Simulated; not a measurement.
NbNO, a database entry at a rescaled volume

```
O N Nb
1.0
     4.97154    0.00000    0.00000
     0.00000    5.03456    0.00000
    -0.92256    0.00000    5.11203
O N Nb
4 4 4
Direct
  0.06360 0.32440 0.34760
  0.93640 0.82440 0.15240
  0.93640 0.67560 0.65240
  0.06360 0.17560 0.84760
  0.44020 0.75460 0.47820
  0.55980 0.25460 0.02180
  0.55980 0.24540 0.52180
  0.44020 0.74540 0.97820
  0.29110 0.04720 0.21510
  0.70890 0.54720 0.28490
  0.70890 0.95280 0.78490
  0.29110 0.45280 0.71510
```

The numbers come from plane-wave PAW DFT: PBE, no spin polarisation, 420 eV, 5×5×5 Γ-centred k points, fermi-dirac occupations (width 0.1 eV). Nothing was relaxed.

Problem. What is the band gap?

Solution. The gap is 1.55 eV, indirect (the least direct gap found is 1.71 eV).

Problem. Where is the largest force?

Solution. The largest is on Nb9 (and as large on other atoms): 0.78 eV/Å, components (0.67, 0.00, 0.41). It makes 111° with the line to a nearest neighbour, O1 at 1.99 Å.

Problem. Which element gives electrons and which takes them?

Solution. Bader charges in e: Nb +2.56, N -1.41, O -1.15. In the mean Nb gives up most and N takes most.

Problem. Which orbitals make up the band edges?

Solution. Within 0.7 eV of the edges, the states project mainly on N p (66 %), O p (17 %) and Nb d (13 %) below the gap and on Nb d (80 %) above it.

Origin: a database entry at a rescaled volume.

It took 2 min on 1 thread of Arm Neoverse V2 (shared host), peak memory 0.59 GiB, starting from a saved density. The time holds forces, stress, Bader, DOS, bands, ELF.
